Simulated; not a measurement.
input.yaml

```yaml
crystal:
  lattice:
    - [5.0649072287, -2.8391640014, -0.0071812959]
    - [5.0649072287, 2.8391640014, -0.0071812959]
    - [-3.3780086639, 0.0, 4.9128471747]
  atoms:
    - { symbol: Li, position: [0.5, 0.5, 0.5] }
    - { symbol: Mn, position: [0.5, 0.0, 0.0], spin: 2.81 }
    - { symbol: Mn, position: [0.5, 0.5, 0.0], spin: 2.87 }
    - { symbol: Mn, position: [0.0, 0.5, 0.0], spin: 2.81 }
    - { symbol: Mn, position: [0.0, 0.0, 0.0], spin: 3.63 }
    - { symbol: O, position: [0.7246417272, 0.231956534, 0.1934010145] }
    - { symbol: O, position: [0.7412228185, 0.7412228185, 0.78630869], spin: 0.13 }
    - { symbol: O, position: [0.7303939727, 0.7303939727, 0.1963457202] }
    - { symbol: O, position: [0.231956534, 0.7246417272, 0.1934010145] }
    - { symbol: O, position: [0.768043466, 0.2753582728, 0.8065989855] }
    - { symbol: O, position: [0.2696060273, 0.2696060273, 0.8036542798] }
    - { symbol: O, position: [0.2587771815, 0.2587771815, 0.21369131], spin: 0.13 }
    - { symbol: O, position: [0.2753582728, 0.768043466, 0.8065989855] }
basis:
  ecutwfc: 500
kpoints:
  mp_grid: { grid: [6, 6, 6] }
hamiltonian:
  xc: r2scan
scf:
  occupations: { method: gaussian, width: 0.01 }
output:
  forces: true
  stress: true
  eigenvalues: true
  populations: true
  write_density: true
  write_potential: true
  elf: true
  volumetric_format: npy
magnetization:
  spin_polarized: true
relax:
  adjacent_minimum: "off"
  f_tol: 0.02
  max_steps: 70
  cell: { stress_tol: 0.1 }
```

Command:
```bash
dft run input.yaml --threads 2 --pin off --max-ram 5120MiB --backend cpu --events-out ev --progress --plain --runs-dir out
```

Level of theory: DFT r2SCAN, scalar-relativistic, plane waves, PAW.

Abridged output (final results; tables in files aren't shown):

```
SCF 3 converged in 9 iterations: F = -20375.312927 eV  dr2 = 8.80e-11
WARN: an SCF from ferrimagnetic starting moments (0.00, 2.85, 2.89, 2.85, -3.69, 0.00, 0.13, 0.00, 0.00, 0.00, 0.00, 0.13, 0.00 Bohr magnetons, atom by atom) was not made, by what the run has read of turns of its moments that order reads lower: the deck asks for what bars it, or types moments that do (magnetization.spin_polarized, in the input reference, names some of the keys), or the run goes by scf.lower_state_search: light, the default, which as a rule tries one only behind a close that has lost an order of both signs, or on which an open d or half-filled 4f shell of a PAW file has lost a moment that was set nearer to Hund's than to what is left; or, under a Hubbard U, one that names an  ...
SCF converged after 9 iterations
Stability not checked: this state was not tested for a lower state beside it, because the mixer in use, unlike msr1, does not test its closes by its own steps (another_mixer; see scf.mixing.algorithm and scf.lower_state_search)
Magnetization: 13.0000 μB (62.0000 up, 49.0000 down)
Absolute magnetization: 13.3741 μB (∫|ρ↑−ρ↓|, with the PAW one-centre terms)
Spin contamination: 0.1609 ħ² per cell (⟨S²⟩ above its minimum at these occupations)
Per-site moments (μB) at R_I (Å): [(0.00654045, 0.83914683), (2.55305008, 0.77368293), (2.60796293, 0.78510969), (2.55305008, 0.77368293), (3.29845268, 0.79772578), (0.01413804, 0.78510969), (0.12276690, 0.77368293), (-0.00289295, 0.79228949), (0.01413804, 0.78510969), (0.01413804, 0.78510969), (-0.00289295, 0.79228949), (0.12276690, 0.77368293), (0.01413804, 0.78510969)]
Free energy (F): -20375.312927 eV
Harris-Foulkes:  -20375.312927 eV  (|F-HF|=1.02e-10)
Internal energy: -20375.312927 eV  (E = F + TS)
E sigma→0 (E₀):  -20375.312927 eV
Fermi energy:    8.634514 eV
--- Per-component energies (eV) ---
  E_band       = -1673.422296
  E_kinetic    = 2627.280696
  E_local      = -15067.146919  (includes V_loc(G=0)·N_el)
  E_nonlocal   = 1309.494956
  E_hartree    = 6198.596498
  E_xc         = -1035.607207
  E_vxc        = -1504.941910  (∫ρ·V_xc dr)
  E_paw        = -6526.178585  (= ΣΔE_a)
  E_vpaw       = -1534.878181  (= ΣTr[D̂ρ^β])
  E_aug_tail   = 0.008058  (compensation charges beyond the density's cutoff)
  E_vtau       = 99.567557  (kinetic-family band-sum trace: ∫τ·v_τ [+ j·A + Jᵃ·Aᵃ] dr)
  E_ewald      = -7880.372724
  E_core_change = -1.387700  (= ΣΔE_core)
  E_smearing   =  0.000000  (= −TS)
--- Forces (eV/Å), atoms counted from 1 ---
  atom   1  Li     0.00000000     0.00000000     0.00000000
  atom   2  Mn     0.00000000     0.00000000     0.00000000
  atom   3  Mn     0.00000000     0.00000000     0.00000000
  atom   4  Mn     0.00000000     0.00000000     0.00000000
  atom   5  Mn     0.00000000     0.00000000     0.00000000
  atom   6  O      0.00375000    -0.00344396    -0.00183684
  atom   7  O     -0.01767280     0.00000000    -0.01403402
  atom   8  O      0.00652145     0.00000000     0.00265391
  atom   9  O      0.00375000     0.00344396    -0.00183684
  atom  10  O     -0.00375000    -0.00344396     0.00183684
  atom  11  O     -0.00652145     0.00000000    -0.00265391
  atom  12  O      0.01767280     0.00000000     0.01403402
  atom  13  O     -0.00375000     0.00344396     0.00183684
--- Stress (GPa, compression-positive) ---
        0.020521       0.000000      -0.003117
        0.000000      -0.008315       0.000000
       -0.003059       0.000000      -0.035742
  P = ⅓ Tr σ = -0.0078 GPa (-0.078 kbar)
--- Band table (eV; the first three rows and the last of 136) ---
  k-point 0 ↑: bands = ["-78.0376", "-77.7988", "-77.7893", "-77.2135", "-45.5095", "-45.4982", "-45.4785", "-45.3110", "-45.2824", "-45.2765", "-45.2218", "-45.2143", "-45.1612", "-44.7173", "-44.7048", "-44.6031", "-37.6509", "-13.2486", "-11.9268", "-11.7578", "-11.7353", "-11.6831", "-11.4631", "-11.3398", "-11.1039", "-0.3027", "0.1467", "0.3016", "0.6396", "1.2297", "1.4376", "1.8595", "2.0713", "2.1258", "2.2468", "2.2751", "2.3703", "2.6871", "2.7389", "3.4627", "4.1115", "4.3202", "4.3237", "4.3957", "4.4160", "4.5331", "4.6374", "4.6385", "4.8438", "4.9057", "4.9311", "4.9463", "5.0286", "5.3262", "5.5667", "5.7441", "5.8163", "5.8178", "5.8412", "5.8952", "6.3155", "8.5021", "9.43 ...
  k-point 1 ↑: bands = ["-78.0376", "-77.7988", "-77.7893", "-77.2135", "-45.5095", "-45.4982", "-45.4785", "-45.3110", "-45.2824", "-45.2765", "-45.2218", "-45.2143", "-45.1612", "-44.7173", "-44.7048", "-44.6031", "-37.6509", "-13.2343", "-11.9351", "-11.7703", "-11.7296", "-11.6754", "-11.4744", "-11.3375", "-11.1134", "-0.2943", "0.1779", "0.3316", "0.7374", "1.2275", "1.4390", "1.8495", "2.0356", "2.1532", "2.2986", "2.3143", "2.3669", "2.6422", "2.7127", "3.4117", "4.1274", "4.3247", "4.3364", "4.3933", "4.4369", "4.5331", "4.5822", "4.6354", "4.8431", "4.8565", "4.9073", "4.9180", "5.0382", "5.3277", "5.5563", "5.5924", "5.8105", "5.8225", "5.8392", "5.8628", "6.4273", "8.4590", "9.39 ...
  k-point 2 ↑: bands = ["-78.0376", "-77.7988", "-77.7893", "-77.2135", "-45.5095", "-45.4982", "-45.4785", "-45.3110", "-45.2824", "-45.2765", "-45.2218", "-45.2143", "-45.1612", "-44.7173", "-44.7048", "-44.6031", "-37.6508", "-13.2045", "-11.9505", "-11.7862", "-11.7287", "-11.6613", "-11.4923", "-11.3438", "-11.1258", "-0.2773", "0.2416", "0.3936", "0.9537", "1.2241", "1.4419", "1.8290", "1.9904", "2.2327", "2.3360", "2.3985", "2.4289", "2.5241", "2.6351", "3.2995", "4.1590", "4.3274", "4.3524", "4.3867", "4.4569", "4.4794", "4.5331", "4.6299", "4.7414", "4.8404", "4.8671", "4.8958", "5.0449", "5.1810", "5.3612", "5.6312", "5.8016", "5.8027", "5.8726", "5.9032", "6.5264", "8.3704", "9.32 ...
  k-point 67 ↓: bands = ["-73.8471", "-73.6668", "-73.6553", "-71.8773", "-41.4133", "-41.3782", "-41.2980", "-41.2006", "-41.1742", "-41.1395", "-41.1079", "-41.0034", "-40.9804", "-39.7679", "-39.7343", "-38.6076", "-37.6389", "-12.5556", "-12.5006", "-11.8224", "-11.6492", "-11.4765", "-11.4114", "-11.1278", "-10.8996", "1.5827", "1.6989", "1.8475", "1.9514", "1.9986", "2.1543", "2.4602", "2.5103", "2.5952", "2.7241", "2.7958", "3.2231", "3.2260", "3.3529", "3.9802", "4.0187", "4.3954", "4.6006", "4.7505", "5.1158", "5.2576", "5.3379", "6.0402", "6.0581", "9.1842", "9.2564", "9.3197", "9.4587", "9.6118", "9.6263", "9.8337", "9.9938", "10.2492", "10.3081", "10.7695", "10.8916", "11.0248",  ...
--- Relaxed structure (2 steps of the walk, 2 accepted, 1 SCFs on fresh bases) ---
  F+E_penalty+E_count = -20375.31292745 eV   max|allowed force component| = 1.767e-2 eV/Å   (the final SCF, on the basis selected at the relaxed cell)
  cell:  # Å, volume = 141.1012 Å³
    - [5.06595006, -2.83923988, -0.00857711]
    - [5.06595006, 2.83923988, -0.00857711]
    - [-3.38006112, 0.0, 4.91070726]
  atoms:
    - { symbol: Li, position: [0.49999999, 0.49999999, 0.49999999] }
    - { symbol: Mn, position: [0.49999999, 0.0, 0.0] }
    - { symbol: Mn, position: [0.5, 0.5, 0.0] }
    - { symbol: Mn, position: [0.0, 0.49999999, 0.0] }
    - { symbol: Mn, position: [0.0, 0.0, 0.0] }
    - { symbol: O, position: [0.72472605, 0.23200516, 0.19345364] }
    - { symbol: O, position: [0.74103786, 0.74103786, 0.78611016] }
    - { symbol: O, position: [0.73048916, 0.73048916, 0.19644663] }
    - { symbol: O, position: [0.23200516, 0.72472605, 0.19345364] }
    - { symbol: O, position: [0.76799483, 0.27527394, 0.80654635] }
    - { symbol: O, position: [0.26951083, 0.26951083, 0.80355336] }
    - { symbol: O, position: [0.25896213, 0.25896213, 0.21388983] }
    - { symbol: O, position: [0.27527394, 0.76799483, 0.80654635] }
--- Löwdin populations: 13 sites ---
  site symbol q [e]    m [muB]
     0     Li      2.2692     0.0097
     1     Mn     13.5547     2.8693
     2     Mn     13.5396     2.9157
     3     Mn     13.5547     2.8693
     4     Mn     13.5437     3.7392
     5      O      6.7563     0.0361
     6      O      6.8135     0.1669
     7      O      6.6868     0.0165
     8      O      6.7563     0.0361
     9      O      6.7563     0.0361
    10      O      6.6868     0.0165
    11      O      6.8135     0.1669
    12      O      6.7563     0.0361
  spilling = 0.004617 (of n_electrons = 111.000000)
```

The relaxation met its thresholds.

Time: 4.2 min on 2 threads of INTEL(R) XEON(R) PLATINUM 8581C CPU @ 2.10GHz (Emerald Rapids), on a shared host, peak memory 1.8 GiB.

The state reached may not be the lowest one. The program reads another magnetic order as possibly lower. Moments started parallel, and an antiferromagnetic order may lie lower.